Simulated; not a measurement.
## Elastic constants of Cu3Pd: input and output

Level of theory: DFT PBEsol, scalar-relativistic, plane waves, PAW.

Launched with:
```bash
dft run input.yaml --threads 1 --pin off --max-ram 3072MiB --backend cpu --events-out ev --progress --plain --runs-dir out
```

Input (bare energies are in eV):
```yaml
crystal:
  lattice:
    - [3.6549498724, 0.0, 0.0]
    - [0.0, 3.6549498724, 0.0]
    - [0.0, 0.0, 3.6549498724]
  atoms:
    - { symbol: Cu, position: [0.0, 0.5, 0.5] }
    - { symbol: Cu, position: [0.5, 0.0, 0.5] }
    - { symbol: Cu, position: [0.5, 0.5, 0.0] }
    - { symbol: Pd, position: [0.0, 0.0, 0.0] }
basis:
  ecutwfc: 420
kpoints:
  mp_grid: { grid: [12, 12, 12] }
hamiltonian:
  xc: pbesol
scf:
  occupations: { method: fermi_dirac, width: 0.15 }
output:
  forces: true
  stress: true
  eigenvalues: true
elastic:
  mode: relaxed_ion
  amplitude: 0.005
  stencil: two_point
```

From the output:
```
--- Elastic constants: 2 strain directions × 2 members + reference (group order 48) ---
  dense FFT box of the reference and of every strained cell: 25×25×25
  strains applied: 11, 23; error gains: componentwise 1.00 (the most a stress slope's error grows in a printed constant), spectral 1.73 (1 for all six strains in a standard setting)
  C = ∂σ_k/∂η_j (tension-positive GPa; Voigt order 11 22 33 23 13 12):
       220.932    155.160    155.160     -0.000     -0.000     -0.000
       155.160    220.932    155.160     -0.000     -0.000     -0.000
       155.160    155.160    220.932     -0.000     -0.000     -0.000
         0.000      0.000     -0.000     90.952      0.000      0.000
        -0.000     -0.000      0.000      0.000     90.952      0.000
        -0.000     -0.000      0.000      0.000      0.000     90.952
  reference stress σ⁰ (GPa):      0.001      0.001      0.001     -0.000      0.000      0.000
  C* (energy form; C + prestress term) asymmetry max|C*_kj − C*_jk| = 2.842e-14 GPa — a small one proves nothing (zero by symmetry where the batch's group is 432, −43m or m−3m); a large one is finite-difference/SCF noise where every solve ...
  moduli (Voigt/Reuss/Hill, GPa): K = 177.08/177.08/177.08   G = 67.73/53.30/60.52   E = 162.98   ν = 0.347
  mechanically stable: yes (min eigenvalue of sym C = 65.77 GPa)
  strain η (Voigt 11):  stress-route row diagonal C_11 = 220.93 GPa, energy-path curvature d²(F+E_count+ΔE)/dδ²/Ω₀ = 220.89 GPa
         δ    σ_11 (GPa) F (eV) n_scf n_hpsi n_pw
    -5.000e-3      -1.1178      -26673.3990470      13  205850    968   relax 0 steps, max|allowed force component| 3.53e-29 eV/Å
     5.000e-3       1.0915      -26673.3990532       9  150635    976   relax 0 steps, max|allowed force component| 1.92e-29 eV/Å
  strain η (Voigt 23):  stress-route row diagonal C_44 = 90.95 GPa, energy-path curvature d²(F+E_count+ΔE)/dδ²/Ω₀ = 90.99 GPa
         δ    σ_23 (GPa) F (eV) n_scf n_hpsi n_pw
    -5.000e-3      -0.4548      -26673.3995464       9  245623    972   relax 0 steps, max|allowed force component| 1.26e-29 eV/Å
     5.000e-3       0.4548      -26673.3995464       8  214338    972   relax 0 steps, max|allowed force component| 1.26e-29 eV/Å
```

The run took 2.6 min on 1 thread of Arm Neoverse V2 (shared host), peak memory 0.76 GiB.

In a metal, frequencies and elastic constants depend on the k mesh and the smearing, soft modes and shear constants most.